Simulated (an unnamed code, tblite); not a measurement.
## A script for HgBr₂ (GFN2-xTB)

These are simulated results from tblite 0.8.0, not measurements. The cell began as a measured structure and was relaxed with r2SCAN+rVV10 in plane waves (unnamed code). All runs are without spin polarisation.

It is orthorhombic, Cmc2_1 (No. 36); a = 4.409 Å, b = 6.858 Å, c = 12.515 Å in the conventional setting, 31.54 Å³ an atom. Around Hg lie 2 Br at 2.50 Å; around Br lie 1 Hg at 2.50 Å.

tblite solves periodic systems at the zone centre alone, so the script builds a cluster of 2×2×1 conventional cells (48 atoms), which folds in a coarse mesh of k points.

Input script:

```python
import json
from ase import Atoms
from ase.build import make_supercell
from ase.units import Bohr, GPa, Hartree
from tblite.interface import Calculator

atoms = Atoms(['Hg', 'Hg', 'Br', 'Br', 'Br', 'Br'],
              cell=[[2.20451038, -3.42922783, 0.0], [2.20451038, 3.42922783, 0.0], [0.0, 0.0, 12.51520218]],
              scaled_positions=[[0.838068956, 0.161931044, 0.495997654], [0.161931044, 0.838068956, 0.995997654], [0.111877069, 0.888122931, 0.364380888], [0.888122931, 0.111877069, 0.864380888], [0.435925296, 0.564074704, 0.127621457], [0.564074704, 0.435925296, 0.627621457]],
              pbc=True)
cluster = make_supercell(atoms, [[2, 2, 0], [2, -2, 0], [0, 0, -1]])
calc = Calculator('GFN2-xTB', cluster.numbers, cluster.positions / Bohr, lattice=cluster.cell[:] / Bohr, periodic=cluster.pbc)
calc.set('temperature', 0.02 / Hartree)
calc.set('max-iter', 150)
res = calc.singlepoint()
levels = res.get('orbital-energies') * Hartree
nv = round(res.get('orbital-occupations').sum() / 2)
cells = len(cluster) // len(atoms)
out = {'energy_per_cell': res.get('energy') * Hartree / cells, 'homo': levels[nv - 1], 'lumo': levels[nv],
       'stress': (-res.get('virial') * Hartree / cluster.get_volume() / GPa).tolist(), 'charges': res.get('charges')[:len(atoms)].tolist(), 'electrons': 2 * nv / cells}
json.dump(out, open('results.json', 'w'))
for key, value in out.items():
    print(key, value)
```

Command: `python run.py`.

Output:

```
------------------------------------------------------------
  cycle        total energy    energy error   density error
------------------------------------------------------------
      1     -142.9695291309  -1.4309287E+02   4.2789320E-01
      2     -144.8899662077  -1.9204371E+00   3.5729073E-01
      3     -144.9203704956  -3.0404288E-02   2.5319153E-01
      4     -144.9459241662  -2.5553671E-02   8.0837503E-02
      5     -144.9566168998  -1.0692734E-02   4.7441181E-02
      6     -144.9641742728  -7.5573730E-03   3.8716944E-02
      7     -144.9708874179  -6.7131451E-03   8.4189587E-03
      8     -144.9709012015  -1.3783622E-05   5.1838363E-03
      9     -144.9709458372  -4.4635711E-05   2.3027092E-03
     10     -144.9709377815   8.0557332E-06   1.4933012E-03
     11     -144.9709648306  -2.7049078E-05   9.8205123E-04
     12     -144.9709756196  -1.0789051E-05   7.9762053E-04
     13     -144.9709851258  -9.5061956E-06   6.7236189E-04
     14     -144.9709978077  -1.2681928E-05   6.4317346E-04
     15     -144.9710040659  -6.2581554E-06   6.3983889E-04
     16     -144.9710480289  -4.3963012E-05   6.0725972E-04
     17     -144.9710613315  -1.3302638E-05   6.0850477E-04
     18     -144.9710518042   9.5273459E-06   6.4359664E-04
     19     -144.9710136256   3.8178561E-05   8.2049305E-04
     20     -144.9710081659   5.4597712E-06   6.5846492E-04
     21     -144.9709920358   1.6130036E-05   1.9142133E-04
     22     -144.9709921715  -1.3569795E-07   1.5017334E-04
     23     -144.9709920549   1.1659432E-07   1.7108698E-04
     24     -144.9709912039   8.5106768E-07   2.4598846E-05
     25     -144.9709912027   1.1835652E-09   1.7850999E-05
------------------------------------------------------------

energy_per_cell -493.10770049386895
homo -10.721959138898251
lumo -7.4706613257598145
stress [[1.1899486892226487, 8.802414069445912e-10, 2.990723995195096e-10], [8.802414536330464e-10, 3.201337282020896, -1.9153084845418215e-05], [2.9907242659514376e-10, -1.9153084845472537e-05, 0.5394649831666771]]
charges [0.33972505141882414, 0.3397292762431788, -0.16762469702298896, -0.16762481030992316, -0.17210386130705688, -0.17209795058082747]
electrons 32.0
```

The cycle table is in hartree for the whole cluster, and the lines after it are in eV (the energy for one cell). The printed stress is in GPa and positive in compression, and the pressure is its mean diagonal.

GFN2-xTB gives a gap of 3.25 eV. On the same cell, plane-wave PBE (unnamed code, 8×8×2 k points and the special points) gives a gap of 2.20 eV and r2SCAN a gap of 2.62 eV; on shared hosts these took about 34 and 68 core-seconds on the 6-atom cell. Spin-orbit coupling, left out in all these runs, can cut or reorder the gap by tenths of an eV, up to about 1 eV with Pb or Bi. xTB was fitted to molecules, so gaps, charges and pressures of solids can be far off, and the gap also depends on the size of the cluster.

The same script was run on cells scaled at fixed shape and fractional coordinates:

```json
{"volume (Å³/atom)": "27.75", "energy (meV/atom)": "78.8", "pressure (GPa, positive in compression)": "5.39", "gap (eV)": "3.89"}
{"volume (Å³/atom)": "29.65", "energy (meV/atom)": "27.9", "pressure (GPa, positive in compression)": "3.00", "gap (eV)": "3.54"}
{"volume (Å³/atom)": "31.54", "energy (meV/atom)": "0.0", "pressure (GPa, positive in compression)": "1.64", "gap (eV)": "3.25"}
{"volume (Å³/atom)": "33.43", "energy (meV/atom)": "-12.6", "pressure (GPa, positive in compression)": "0.50", "gap (eV)": "2.97"}
{"volume (Å³/atom)": "35.32", "energy (meV/atom)": "-13.4", "pressure (GPa, positive in compression)": "-0.31", "gap (eV)": "2.71"}
```

A Birch-Murnaghan fit puts the minimum at 34.56 Å³/atom, 9.6 % above the given cell, with a bulk modulus of 14 GPa at fixed shape.

xTB was fitted mostly to molecules, and a small cluster samples few k points, so gaps, pressures and kinks along a curve can be far from a solid's.

Spin-orbit coupling is left out; in compounds of Pb, Bi, Tl or Hg it can lower a gap by up to about 1 eV, split its edges or invert the bands.
